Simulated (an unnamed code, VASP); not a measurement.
# ZrO2: VASP beside the unnamed code

The input INCAR:

```
SYSTEM = ZrO2
ALGO     = Normal         ! electronic algorithm
EDIFF    = 1E-6           ! SCF threshold, eV
ENCUT    = 520            ! plane-wave cutoff, eV
GGA      = RE             ! functional
ISIF     = 2              ! what is computed and relaxed
ISMEAR   = -1             ! smearing method
LASPH    = .True.         ! aspherical terms in the spheres
LCHARG   = .False.        ! write CHGCAR
LMAXMIX  = 4              ! l up to which the mixer works
LREAL    = .False.        ! projectors in reciprocal space
LWAVE    = .False.        ! write WAVECAR
NELM     = 80             ! most SCF steps
PREC     = Accurate       ! precision mode
SIGMA    = 0.05           ! smearing width, eV
```

File KPOINTS:

```
k-points
0
Gamma
  5 5 5
  0 0 0
```

The input POSCAR:

```
ZrO2
1.0
    5.1487000000      0.0000000000      0.0000000000
    0.0000000000      5.2023000000      0.0000000000
   -0.8477618041      0.0000000000      5.2551587544
Zr O
4 8
Direct
    0.2762000000      0.4603000000      0.7090000000
    0.7238000000      0.9603000000      0.7910000000
    0.7238000000      0.5397000000      0.2910000000
    0.2762000000      0.0397000000      0.2090000000
    0.0694000000      0.1685000000      0.8463000000
    0.9306000000      0.6685000000      0.6537000000
    0.9306000000      0.8315000000      0.1537000000
    0.0694000000      0.3315000000      0.3463000000
    0.4490000000      0.7441000000      0.9792000000
    0.5510000000      0.2441000000      0.5208000000
    0.5510000000      0.2559000000      0.0208000000
    0.4490000000      0.7559000000      0.4792000000
```

KPOINTS_OPT

```
path GYHCEM1AXH1,MDZ,YD
10
line-mode
reciprocal
 0.0000000000  0.0000000000  0.0000000000  G
 0.0000000000  0.0000000000  0.5000000000  Y

 0.0000000000  0.0000000000  0.5000000000  Y
-0.4339861030  0.0000000000  0.5714582014  H

-0.4339861030  0.0000000000  0.5714582014  H
-0.5000000000  0.0000000000  0.5000000000  C

-0.5000000000  0.0000000000  0.5000000000  C
-0.5000000000  0.5000000000  0.5000000000  E

-0.5000000000  0.5000000000  0.5000000000  E
-0.5660138970  0.5000000000  0.4285417986  M1

-0.5660138970  0.5000000000  0.4285417986  M1
-0.5000000000  0.5000000000  0.0000000000  A

-0.5000000000  0.5000000000  0.0000000000  A
-0.5000000000  0.0000000000  0.0000000000  X

-0.5000000000  0.0000000000  0.0000000000  X
-0.5660138970  0.0000000000  0.4285417986  H1

-0.4339861030  0.5000000000  0.5714582014  M
 0.0000000000  0.5000000000  0.5000000000  D

 0.0000000000  0.5000000000  0.5000000000  D
 0.0000000000  0.5000000000  0.0000000000  Z

 0.0000000000  0.0000000000  0.5000000000  Y
 0.0000000000  0.5000000000  0.5000000000  D
```

File input.yaml:

```yaml
crystal:
  lattice:
    - [5.1487, 0.0, 0.0]
    - [0.0, 5.2023, 0.0]
    - [-0.8477618041, 0.0, 5.2551587544]
  atoms:
    - { symbol: Zr, position: [0.2762, 0.4603, 0.709] }
    - { symbol: Zr, position: [0.7238, 0.9603, 0.791] }
    - { symbol: Zr, position: [0.7238, 0.5397, 0.291] }
    - { symbol: Zr, position: [0.2762, 0.0397, 0.209] }
    - { symbol: O, position: [0.0694, 0.1685, 0.8463] }
    - { symbol: O, position: [0.9306, 0.6685, 0.6537] }
    - { symbol: O, position: [0.9306, 0.8315, 0.1537] }
    - { symbol: O, position: [0.0694, 0.3315, 0.3463] }
    - { symbol: O, position: [0.449, 0.7441, 0.9792] }
    - { symbol: O, position: [0.551, 0.2441, 0.5208] }
    - { symbol: O, position: [0.551, 0.2559, 0.0208] }
    - { symbol: O, position: [0.449, 0.7559, 0.4792] }
hamiltonian:
  xc: revpbe
  pseudopotentials: { kind: paw }
kpoints:
  mp_grid: { grid: [5, 5, 5] }
  band_path:
    path:
      - [[0.0, 0.0, 0.0], [0.0, 0.0, 0.5], [-0.433986103, 0.0, 0.5714582014], [-0.5, 0.0, 0.5], [-0.5, 0.5, 0.5], [-0.566013897, 0.5, 0.4285417986], [-0.5, 0.5, 0.0], [-0.5, 0.0, 0.0], [-0.566013897, 0.0, 0.4285417986]]
      - [[-0.433986103, 0.5, 0.5714582014], [0.0, 0.5, 0.5], [0.0, 0.5, 0.0]]
      - [[0.0, 0.0, 0.5], [0.0, 0.5, 0.5]]
    npoints: 10
scf:
  occupations: { method: fermi_dirac, width: 0.05 }
  n_extra_bands: 30
output:
  forces: true
  stress: true
  eigenvalues: true
  fatbands: false
```

Alike in both runs: task band structure; functional revPBE; k mesh 5 × 5 × 5; occupations fermi-dirac, width 0.05 eV; no spin polarisation.

|  | VASP | unnamed code |
| --- | --- | --- |
| version | VASP 6.6.1 | unnamed code |
| potentials or method | VASP PAW PBE potentials, release 64 (Zr_sv, O) | unnamed-code PAW |
| plane-wave cutoff (eV) | 520 | 420 |
| valence electrons in the cell | 96 | 96 |

VASP gave:

| Property | Result |
| --- | --- |
| gap on the k mesh at the Fermi level (eV) | 3.73 |
| least direct gap on the mesh (eV) | 3.78 |
| gap along the band path (eV) | 3.71 |
| pressure (GPa) | 8.3 |
| largest component of the traceless stress (GPa) | 0.40 |
| rms of the force components (eV/Å) | 0.077 |

Question: What did the unnamed code give for the same quantities?

Answer: gap on the k mesh at the Fermi level (eV): 3.73; least direct gap on the mesh (eV): 3.79; gap along the band path (eV): 3.71; pressure (GPa): 8.1; largest component of the traceless stress (GPa): 0.40; rms of the force components (eV/Å): 0.076.

Atom by atom the forces differ by 0.007 eV/Å (rms over components). The functional is the same, so the differences come from potentials, cutoffs and numerics.

Caveats: the PAW data sets were made with another functional, which shifts forces and pressure a little (VASP); the pressure holds a Pulay correction of +0.6 GPa for the finite cutoff (unnamed code); the PAW data sets come from PBE, with cores solved anew for the run's functional, which leaves a small shift of forces and pressure (unnamed code). As with any semilocal functional, this revPBE gap is likely too small.

How long it took:

|  | VASP | unnamed code |
| --- | --- | --- |
| wall time | not given | 23 s |
| run on | 1 core | 4 threads |
| processor | AMD EPYC 9R45 (Zen 5) | Intel Xeon at 2.7 GHz |
| launch command | `mpirun -np 1 vasp_std > vasp.out` | `dft run input.yaml --threads 4 --pin off --max-ram 11264MiB --backend cpu --events-out ev --progress --plain --runs-dir out` |

Each time is that of a single run on a shared host, so it is rough. A time includes anything else that the run computed. The unnamed code was a development build. These times show the scale of the cost.
